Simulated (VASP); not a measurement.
Wanted: an ASE script for a VASP 6.6.1 run.

* Task: relaxation of the atoms
* Functional: vdW-DF
* Potentials or basis: VASP PAW PBE potentials, release 64 (Hg, Te)
* Cutoff: 520 eV
* k mesh: 7 × 7 × 7
* Occupations: tetrahedron
* Spin: no spin polarisation
* Optimiser: BFGS
* Further INCAR settings: ALGO = Normal; EDIFF = 1.00e-06

The structure of HgTe lies in HgTe.xyz:

```xyz
2
Lattice="0.0000000000 3.1800000000 3.1800000000 3.1800000000 0.0000000000 3.1800000000 3.1800000000 3.1800000000 0.0000000000" Properties=species:S:1:pos:R:3 pbc="T T T"
Hg     0.0923281200     -0.0103731600     -0.0021051600
Te     3.1736686200      3.1552500600      3.2190186000
```

The cell isn't the ideal one: atoms moved at random, drawn with an rms of 0.05 Å.

These files were run (other wordings do the same):

run.py

```python
from ase.calculators.vasp import Vasp
from ase.io import read
from ase.optimize import BFGS

atoms = read('HgTe.xyz')
calc = Vasp(
    directory='calc',
    xc='vdw-df',
    pp='PBE',
    setups='recommended',
    prec='Accurate',
    encut=520,
    ediff=1e-06,
    ismear=-5,
    sigma=0.05,
    lreal=False,
    lasph=True,
    nelm=80,
    algo='Normal',
    isif=2,
    lwave=True,
    lcharg=False,
    kpts=[7, 7, 7],
    gamma=True,
)
atoms.calc = calc
opt = BFGS(atoms, trajectory='relax.traj')
converged = opt.run(fmax=0.01, steps=40)
print('converged:', converged)

print('energy (eV):', atoms.get_potential_energy())
print('free energy (eV):', atoms.get_potential_energy(force_consistent=True))
print('forces (eV/A):')
print(atoms.get_forces())
print('stress (eV/A^3, Voigt):', atoms.get_stress())
print('Fermi level (eV):', calc.get_fermi_level())
print('cell (A, degrees):', atoms.cell.cellpar())
print('volume (A^3):', atoms.get_volume())
print('scaled positions:')
print(atoms.get_scaled_positions())
```

Potentials or basis: VASP PAW PBE potentials, release 64 (Hg, Te).

Run with:

```console
$ python run.py
```

It gave:

The energy gained by relaxing is 3.1 meV/atom. The ionic steps are 4. The pressure after relaxing is -0.7 GPa. The largest force after relaxing is 0.008 eV/Å. The band gap on the k mesh is none (metal or under the smearing width).

Caveat: the PAW data sets were made with another functional, which shifts forces and pressure a little; tetrahedron occupations give inexact forces and stress in metals.

Run time: 7.4 min on 1 thread of AMD EPYC 9R45 (Zen 5) (shared host), peak memory 0.55 GiB.
